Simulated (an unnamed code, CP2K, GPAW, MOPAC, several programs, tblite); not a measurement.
# ZnSnP2 from cheap methods to r2SCAN, part 2 of 2

ZnSnP2 is computed with 10 methods, from the cheapest up to r2SCAN.

Several programs; a static lattice, no spin polarisation. Earlier steps stand in the parts before.

## Step 5: PBE/SZV (small basis, CP2K 2026.2)

A small atomic basis brings errors of its own in gap and pressure, and the grid adds noise to the pressure.

run.inp

```
&GLOBAL
 PROJECT run
 RUN_TYPE ENERGY_FORCE
 PRINT_LEVEL LOW
&END GLOBAL
&FORCE_EVAL
 METHOD QS
 STRESS_TENSOR ANALYTICAL
 &DFT
  BASIS_SET_FILE_NAME BASIS_MOLOPT
  POTENTIAL_FILE_NAME GTH_POTENTIALS
  &QS
   EXTRAPOLATION USE_GUESS
  &END QS
  &MGRID
   CUTOFF 500
   REL_CUTOFF 50
  &END MGRID
  &XC
   &XC_FUNCTIONAL PBE
   &END XC_FUNCTIONAL
  &END XC
  &KPOINTS
   SCHEME MONKHORST-PACK 5 5 5
   SYMMETRY F
   FULL_GRID F
  &END KPOINTS
  &SCF
   ADDED_MOS 14
   EPS_SCF 1e-6
   MAX_SCF 80
   &DIAGONALIZATION
   &END DIAGONALIZATION
   &MIXING
    METHOD BROYDEN_MIXING
    ALPHA 0.3
   &END MIXING
   &SMEAR
    METHOD FERMI_DIRAC
    ELECTRONIC_TEMPERATURE [K] 232
   &END SMEAR
   &PRINT
    &ITERATION_INFO
    &END ITERATION_INFO
   &END PRINT
  &END SCF
  &PRINT
   &BAND_STRUCTURE
    FILE_NAME bands.bs
    ADDED_MOS 6
    &KPOINT_SET
     UNITS B_VECTOR
     SPECIAL_POINT 0.00000000 0.00000000 0.00000000
     NPOINTS 0
    &END KPOINT_SET
    &KPOINT_SET
     UNITS B_VECTOR
     SPECIAL_POINT 0.00000000 0.00000000 0.50000000
     NPOINTS 0
    &END KPOINT_SET
    &KPOINT_SET
     UNITS B_VECTOR
     SPECIAL_POINT 0.25000000 0.25000000 0.25000000
     NPOINTS 0
    &END KPOINT_SET
    &KPOINT_SET
     UNITS B_VECTOR
     SPECIAL_POINT 0.00000000 0.50000000 0.00000000
     NPOINTS 0
    &END KPOINT_SET
    &KPOINT_SET
     UNITS B_VECTOR
     SPECIAL_POINT 0.50000000 0.50000000 -0.50000000
     NPOINTS 0
    &END KPOINT_SET
    &KPOINT_SET
     UNITS B_VECTOR
     SPECIAL_POINT 0.31221008 0.68778992 -0.31221008
     NPOINTS 0
    &END KPOINT_SET
    &KPOINT_SET
     UNITS B_VECTOR
     SPECIAL_POINT -0.31221008 0.31221008 0.31221008
     NPOINTS 0
    &END KPOINT_SET
    &KPOINT_SET
     UNITS B_VECTOR
     SPECIAL_POINT -0.12442015 0.12442015 0.50000000
     NPOINTS 0
    &END KPOINT_SET
    &KPOINT_SET
     UNITS B_VECTOR
     SPECIAL_POINT 0.50000000 0.50000000 -0.12442015
     NPOINTS 0
    &END KPOINT_SET
    &KPOINT_SET
     UNITS B_VECTOR
     SPECIAL_POINT 0.25000000 0.00000000 0.00000000
     NPOINTS 0
    &END KPOINT_SET
    &KPOINT_SET
     UNITS B_VECTOR
     SPECIAL_POINT 0.00000000 0.25000000 0.00000000
     NPOINTS 0
    &END KPOINT_SET
    &KPOINT_SET
     UNITS B_VECTOR
     SPECIAL_POINT 0.00000000 0.00000000 0.25000000
     NPOINTS 0
    &END KPOINT_SET
    &KPOINT_SET
     UNITS B_VECTOR
     SPECIAL_POINT 0.25000000 0.25000000 0.00000000
     NPOINTS 0
    &END KPOINT_SET
    &KPOINT_SET
     UNITS B_VECTOR
     SPECIAL_POINT 0.25000000 0.00000000 0.25000000
     NPOINTS 0
    &END KPOINT_SET
    &KPOINT_SET
     UNITS B_VECTOR
     SPECIAL_POINT 0.00000000 0.25000000 0.25000000
     NPOINTS 0
    &END KPOINT_SET
   &END BAND_STRUCTURE
  &END PRINT
 &END DFT
 &SUBSYS
  &CELL
   A 6.93106265 0.00000000 0.00000000
   B 2.32466596 6.52959092 0.00000000
   C -4.62786430 -3.26479546 3.99544891
  &END CELL
  &COORD
   SCALED
   Zn 0.75000000 0.25000000 0.50000000
   Zn -0.00000000 -0.00000000 -0.00000000
   Sn 0.25000000 0.75000000 0.50000000
   Sn 0.50000000 0.50000000 -0.00000000
   P 0.37500000 0.35326244 0.47826244
   P 0.64673756 0.12500000 0.02173756
   P 0.10326244 0.62500000 0.97826244
   P 0.87500000 0.89673756 0.52173756
  &END COORD
  &KIND Zn
   BASIS_SET SZV-MOLOPT-SR-GTH
   POTENTIAL GTH-PBE
  &END KIND
  &KIND Sn
   BASIS_SET SZV-MOLOPT-SR-GTH
   POTENTIAL GTH-PBE
  &END KIND
  &KIND P
   BASIS_SET SZV-MOLOPT-SR-GTH
   POTENTIAL GTH-PBE
  &END KIND
 &END SUBSYS
 &PRINT
  &STRESS_TENSOR
  &END STRESS_TENSOR
  &FORCES
  &END FORCES
 &END PRINT
&END FORCE_EVAL
```

Run with:

```
$ cp2k.psmp -i run.inp
```

The log of the run, cut to the lines that bear on the results:

```text
[...]
 CP2K| version string:                                       CP2K version 2026.2
[...]
                             - Atoms:                                          8
[...]
                             - Spherical basis functions:                     42
[...]
 Number of electrons:                                                         52
[...]
     1 NoMix/Diag. 0.30E+00     1.49985885      -154.2740287332 -1.54E+02
[...]
    12 Broy./Diag. 0.30E+00     0.00000047      -154.3190966711 -2.62E-05
  *** SCF run converged in    12 steps ***
[...]
  Overlap energy of the core charge distribution:               0.00000000626030
  Self energy of the core charge distribution:               -239.82474450236481
  Core Hamiltonian energy:                                     69.11049071935389
  Hartree energy:                                              43.39382079842532
  Exchange-correlation energy:                                -26.99866369279855
  Electronic entropic energy:                                  -0.00000000000004
  Fermi energy:                                                 0.19878105012577
  Total energy:                                              -154.31909667112387
  Total energy (extrapolated to T->0):                       -154.31909667112384
[...]
 ENERGY| Total FORCE_EVAL ( QS ) energy [hartree]           -154.319102038525983
 FORCES| Atomic forces [hartree/bohr]
 FORCES|   Atom     x               y               z               |f|
 FORCES|      1 -1.97794995E-06  4.57092165E-06  3.94735981E-06   6.35509718E-06
 FORCES|      2  3.58411533E-06 -3.30619506E-06  3.91227585E-06   6.25161666E-06
 FORCES|      3  2.76173987E-06 -1.91994973E-06  6.27740094E-07   3.42161829E-06
 FORCES|      4 -9.61208638E-07  3.38296747E-06  8.38411869E-07   3.61542880E-06
 FORCES|      5  2.08331214E-03 -2.95214145E-03 -3.61352963E-03   5.11008072E-03
 FORCES|      6  2.08160302E-03 -2.95250930E-03  3.60918271E-03   5.10652349E-03
 FORCES|      7 -2.08240536E-03  2.95261597E-03 -3.61341612E-03   5.10990501E-03
 FORCES|      8 -2.08331922E-03  2.95116706E-03  3.60908115E-03   5.10637570E-03
 FORCES| Sum     2.59727922E-06  1.86001585E-06  6.43900783E-07
 FORCES| Total atomic force                                       3.25885357E-06
[...]
```

Gap 1.08 eV; pressure 6.5 GPa.

Further single points at scaled volumes (the reference cell, shape and fractional coordinates held; logs not shown):

```csv
volume (Å³/atom),"energy (meV/atom, from the lowest)"
19.89,258.0
21.25,114.2
22.60,33.7
23.96,0.0
25.32,1.7
```

A third-order Birch-Murnaghan fit gives V₀ = 24.55 Å³ an atom and B₀ = 66 GPa, with shape and fractional coordinates held.

## Step 6: GLLB-SC (model potential, GPAW 26.7.0)

GLLB-SC adds a derivative discontinuity to the Kohn-Sham gap; it has no energy to relax with.

run.py

```python
import json
from ase import Atoms
from gpaw import GPAW, PW, FermiDirac

atoms = Atoms(['Zn', 'Zn', 'Sn', 'Sn', 'P', 'P', 'P', 'P'],
              cell=[[-2.82520902, 2.82520902, 5.66356932], [2.82520902, -2.82520902, 5.66356932], [2.82520902, 2.82520902, -5.66356932]],
              scaled_positions=[[0.75, 0.25, 0.5], [0.0, 0.0, 0.0], [0.25, 0.75, 0.5], [0.5, 0.5, 0.0], [0.375, 0.353262437, 0.478262437], [0.646737563, 0.125, 0.021737563], [0.103262437, 0.625, 0.978262437], [0.875, 0.896737563, 0.521737563]],
              pbc=True)
calc = GPAW(mode=PW(400), xc='GLLBSC', kpts={'size': (4, 4, 4), 'gamma': True},
            occupations=FermiDirac(0.02), maxiter=100, legacy_gpaw=True, txt='gpaw.txt')
atoms.calc = calc
res = {'energy': atoms.get_potential_energy(force_consistent=True)}
res['electrons'] = calc.get_number_of_electrons()
res['k'] = calc.get_ibz_k_points().tolist()
res['levels'] = [calc.get_eigenvalues(kpt=i).tolist() for i in range(len(res['k']))]
points = [[0.0, 0.0, 0.0], [0.0, 0.0, 0.5], [0.25, 0.25, 0.25], [0.0, 0.5, 0.0], [0.5, 0.5, -0.5], [0.31221, 0.68779, -0.31221], [-0.31221, 0.31221, 0.31221], [-0.12442, 0.12442, 0.5], [0.5, 0.5, -0.12442]]
bands = calc.fixed_density(kpts=points, symmetry='off', nbands=round(res['electrons']) // 2 + 6, convergence={'bands': -2}, txt='bands.txt')
res['points'] = [bands.get_eigenvalues(kpt=i).tolist() for i in range(len(points))]
homo, lumo = bands.get_homo_lumo()
potential = calc.hamiltonian.xc.response.calculate_discontinuity_potential(homo, lumo)
res['discontinuity'] = bands.hamiltonian.xc.response.calculate_discontinuity(potential)
json.dump(res, open('results.json', 'w'))
print('free energy (eV):', round(res['energy'], 5))
```

Run with:

```
$ python run.py
```

The log of the run, cut to the lines that bear on the results:

```text
[...]
  mode: {ecut: 400.0,
[...]
    cutoffs:
[...]
  Cutoff energy: 400.000 eV
[...]
  Total Charge: 0.000000
[...]
Number of atoms: 8
[...]
Number of bands in calculation: 48
Number of valence electrons: 72
[...]
iter:   1   -38.521440
[...]
iter:  16   -35.855921c  -7.77c -4.39c
Converged after 16 iterations.
Dipole moment: (2.368039, -2.368039, 0.000000) |e|*Ang
Energy contributions relative to reference atoms: (reference = -470661.391381)
Kinetic:       +143.946599
Potential:     -129.599577
External:        +0.000000
XC:             -50.614655
Entropy (-ST):   -0.000000
Local:           +0.411712
SIC:             +0.000000
--------------------------
Free energy:    -35.855921
Extrapolated:   -35.855921
GLLBSC response reference energy: 4.30958 eV (from HOMO)
[...]
 Kpt  Band  Eigenvalues  Occupancy
  0    34      4.30952    2.00000
  0    35      4.30953    2.00000
  0    36      5.46838    0.00000
  0    37      5.98511    0.00000
  1    34      3.14028    2.00000
  1    35      4.07836    2.00000
  1    36      6.35684    0.00000
  1    37      6.54545    0.00000
Fermi level: 5.07518
Gap: 1.159 eV
Transition (v -> c):
  (s=0, k=0, n=35, [0.00, 0.00, 0.00]) -> (s=0, k=0, n=36, [0.00, 0.00, 0.00])
No difference between direct/indirect transitions
free energy (eV): -35.85592
```

Kohn-Sham gap 1.16 eV; with the derivative discontinuity of 0.46 eV the gap is 1.62 eV.

## Step 7: PBE (plane waves, the unnamed code)

input.yaml

```yaml
crystal:
  lattice:
    - [-2.8252090213, 2.8252090213, 5.6635693182]
    - [2.8252090213, -2.8252090213, 5.6635693182]
    - [2.8252090213, 2.8252090213, -5.6635693182]
  atoms:
    - { symbol: Zn, position: [0.75, 0.25, 0.5] }
    - { symbol: Zn, position: [0.0, 0.0, 0.0] }
    - { symbol: Sn, position: [0.25, 0.75, 0.5] }
    - { symbol: Sn, position: [0.5, 0.5, 0.0] }
    - { symbol: P, position: [0.375, 0.3532624373, 0.4782624373] }
    - { symbol: P, position: [0.6467375627, 0.125, 0.0217375627] }
    - { symbol: P, position: [0.1032624373, 0.625, 0.9782624373] }
    - { symbol: P, position: [0.875, 0.8967375627, 0.5217375627] }
kpoints:
  mp_grid: { grid: [6, 6, 6] }
  band_path:
    path:
      - [0.0, 0.0, 0.0]
      - [0.0, 0.0, 0.5]
      - [0.25, 0.25, 0.25]
      - [0.0, 0.5, 0.0]
      - [0.5, 0.5, -0.5]
      - [0.3122100767, 0.6877899233, -0.3122100767]
      - [-0.3122100767, 0.3122100767, 0.3122100767]
      - [-0.1244201534, 0.1244201534, 0.5]
      - [0.5, 0.5, -0.1244201534]
    npoints: 1
hamiltonian:
  xc: pbe
scf:
  occupations: { method: fixed }
  n_extra_bands: 6
output:
  forces: true
  stress: true
  eigenvalues: true
```

Run with:

```
$ dft run input.yaml --threads 2 --pin off --max-ram 3686MiB --backend cpu --events-out ev --progress --plain --runs-dir out
```

The log of the run, cut to the lines that bear on the results:

```text
Warning: RAYON_NUM_THREADS=2 ignored (pool sized by the plan → 2); use --threads N
scf.n_extra_bands = 6 over 36 filled bands (N_el = 72.0): the run solves 42 bands
[...]
Pseudopotentials: kind: paw
Pseudopotential: Zn, paw, valence charge 12, recommended cutoff 420 eV (normal), Zn.paw
Pseudopotential: Sn, paw, valence charge 14, recommended cutoff 420 eV (normal), Sn.paw
Pseudopotential: P, paw, valence charge 5, recommended cutoff 420 eV (normal), P.paw
Functional definition: PBE
[...]
Crystal: 8 atoms, lattice volume = 180.822 Å³
Basis set: ecut = 420 eV, 3555 PW (Γ), exchange–correlation on 96×96×96 points (8 copies of the dense FFT grid, shifted against one another)
Bands: 42, of which v1, the nominal top of the filled ones, is band 36 counted from 1 (35 counted from 0)
Symmetry: 8 space group operations
Space group: I-42d (ITA 122), of the structure as read, at distance tolerance 5.7e-5 Å
[...]
NSCF: frozen V_eff on 9 k-points
SCF converged after 7 iterations
Free energy (F): -21710.864336 eV
[...]
E sigma→0 (E₀):  -21710.864336 eV
Fermi energy:    7.280742 eV
[...]
--- Forces (eV/Å), atoms counted from 1 ---
  atom   1  Zn     0.00000000     0.00000000    -0.00000000
  atom   2  Zn     0.00000000     0.00000000    -0.00000000
  atom   3  Sn     0.00000000    -0.00000000    -0.00000000
  atom   4  Sn     0.00000000    -0.00000000    -0.00000000
  atom   5  P     -0.08864904     0.00000000     0.00000000
  atom   6  P     -0.00000000     0.08864904     0.00000000
  atom   7  P     -0.00000000    -0.08864904    -0.00000000
  atom   8  P      0.08864904     0.00000000     0.00000000
[...]
--- Stress (GPa, compression-positive) ---
        1.998555      -0.000000      -0.000000
       -0.000000       1.998555       0.000000
       -0.000000       0.000000       1.975872
  P = ⅓ Tr σ = 1.9910 GPa (19.910 kbar)
--- Band table (eV; the first three rows and the last of 30) ---
[...]
```

Run time: 16 s. Hardware: 2 threads of Arm Neoverse V1, shared host; peak memory 0.52 GiB.

Gap 0.83 eV; pressure 2.0 GPa.

An earlier relaxation at this level, not shown, gives 23.24 Å³ an atom.

Further single points at scaled volumes (its own cell, shape and fractional coordinates held; logs not shown):

```csv
volume (Å³/atom),"energy (meV/atom, from the lowest)"
21.84,19.6
22.54,4.6
23.24,0.0
23.93,4.1
24.63,15.5
```

A third-order Birch-Murnaghan fit gives V₀ = 23.24 Å³ an atom and B₀ = 66 GPa, with shape and fractional coordinates held.

## Step 8: r2SCAN (plane waves, the unnamed code)

input.yaml, as its differences from that of step 7:

```diff
@@ -29,3 +29,3 @@
 hamiltonian:
-  xc: pbe
+  xc: r2scan
 scf:
```

Run with:

```
$ dft run input.yaml --threads 2 --pin off --max-ram 3686MiB --backend cpu --events-out ev --progress --plain --runs-dir out
```

The log of the run, cut to the lines that bear on the results:

```text
Warning: RAYON_NUM_THREADS=2 ignored (pool sized by the plan → 2); use --threads N
scf.n_extra_bands = 6 over 36 filled bands (N_el = 72.0): the run solves 42 bands
[...]
[... 1 set-up line as earlier in the session ...]
Pseudopotential: Zn, paw, valence charge 12, recommended cutoff 500 eV (meta_gga), Zn.paw
Pseudopotential: Sn, paw, valence charge 14, recommended cutoff 500 eV (meta_gga), Sn.paw
Pseudopotential: P, paw, valence charge 5, recommended cutoff 500 eV (meta_gga), P.paw
Functional definition: r2SCAN
[...]
Crystal: 8 atoms, lattice volume = 180.822 Å³
Basis set: ecut = 500 eV, 4589 PW (Γ), exchange–correlation on 216×216×216 points (64 copies of the dense FFT grid, shifted against one another)
Bands: 42, of which v1, the nominal top of the filled ones, is band 36 counted from 1 (35 counted from 0)
[... 2 set-up lines as earlier in the session ...]
[...]
NSCF: frozen V_eff on 9 k-points
SCF converged after 8 iterations
Free energy (F): -21767.478091 eV
[...]
E sigma→0 (E₀):  -21767.478091 eV
Fermi energy:    7.112743 eV
[...]
--- Forces (eV/Å), atoms counted from 1 ---
  atom   1  Zn     0.00000000    -0.00000000    -0.00000000
  atom   2  Zn     0.00000000     0.00000000    -0.00000000
  atom   3  Sn     0.00000000    -0.00000000    -0.00000000
  atom   4  Sn     0.00000000    -0.00000000    -0.00000000
  atom   5  P      0.00006906     0.00000000    -0.00000000
  atom   6  P     -0.00000000    -0.00006906     0.00000000
  atom   7  P     -0.00000000     0.00006906    -0.00000000
  atom   8  P     -0.00006906     0.00000000     0.00000000
[...]
--- Stress (GPa, compression-positive) ---
       -0.004622       0.000000      -0.000000
        0.000000      -0.004622       0.000000
       -0.000000       0.000000      -0.014013
  P = ⅓ Tr σ = -0.0078 GPa (-0.078 kbar)
--- Band table (eV; the first three rows and the last of 30) ---
[...]
```

Wall time 37 s (2 threads of Arm Neoverse V1, shared host); peak memory 1.1 GiB.

Gap 1.25 eV; pressure 0.0 GPa.

An earlier relaxation at this level, not shown, gives 22.60 Å³ an atom.

Further single points at scaled volumes (its own cell, shape and fractional coordinates held; logs not shown):

```csv
volume (Å³/atom),"energy (meV/atom, from the lowest)"
21.25,21.4
21.92,5.0
22.60,0.0
23.28,4.6
23.96,17.3
```

A third-order Birch-Murnaghan fit gives V₀ = 22.60 Å³ an atom and B₀ = 76 GPa, with shape and fractional coordinates held.

## Step 9: All methods side by side

Run the same way but not shown above: GFN2-xTB (tblite), PBE/DZVP, coarse PBE.

Gap and time are those of the single point on the reference cell; the volume comes from each method's relaxation, or else from its energy curve; the modulus is at fixed shape. Times are rough (shared host). GLLB-SC's gap includes its derivative discontinuity.

```csv
method,kind,gap (eV),volume (Å³/atom),B₀ (GPa),atoms computed,CPU time
PM6,semi-empirical,5.26,–,–,64,–
PM7,semi-empirical,5.79,23.45,153,64,–
GFN1-xTB (tblite),tight binding,0.00,24.34,69,64,–
GFN2-xTB (tblite),tight binding,0.21,–,–,64,–
PBE/DZVP,small basis,0.90,23.53,66,8,–
PBE/SZV,small basis,1.08,24.55,66,8,–
coarse PBE,low cutoff and mesh,0.89,–,–,8,4.3 s
GLLB-SC,model potential,1.62,–,–,8,–
PBE,plane waves,0.83,23.24,66,8,32 s
r2SCAN,plane waves,1.25,22.60,76,8,73 s
```

## Step 10: Results

The summary covers parts 1 to 2.

| quantity | value |
| --- | --- |
| r2SCAN | gap 1.25 eV, 22.60 Å³/atom, B₀ 76 GPa |
| gap: nearest and farthest of the other methods | PBE/SZV (-0.17 eV), PM7 (+4.54 eV) |
| volume: nearest and farthest of the other methods | PM7 (+3.7 %), PBE/SZV (+8.6 %) |
| bulk modulus: nearest and farthest of the other methods | GFN1-xTB (tblite) (-9 %), PM7 (+102 %) |

In words: For the gap, of the 8 methods compared (full PBE left aside), PBE/SZV comes nearest to r2SCAN and PM7 is farthest. Among the 4 methods compared for the volume (full PBE left aside), PM7 is nearest to r2SCAN and PBE/SZV farthest. Among the 4 methods compared for the bulk modulus (full PBE left aside), GFN1-xTB (tblite) is nearest to r2SCAN and PM7 farthest. A minimal basis or a coarse cutoff and mesh shifts results by its own error, so closeness to r2SCAN can be chance. Cluster runs see only the k-points that fold onto the zone centre, so their gaps can miss the band edges. GLLB-SC is compared with its derivative discontinuity added. No volume is given for PM6, GFN2-xTB (tblite), coarse PBE, which can hide a larger miss. GFN1-xTB (tblite) disagrees with r2SCAN even on whether there is a gap. r2SCAN is a yardstick, not the truth: it usually gives gaps below the measured ones. Spin-orbit coupling is left out throughout.
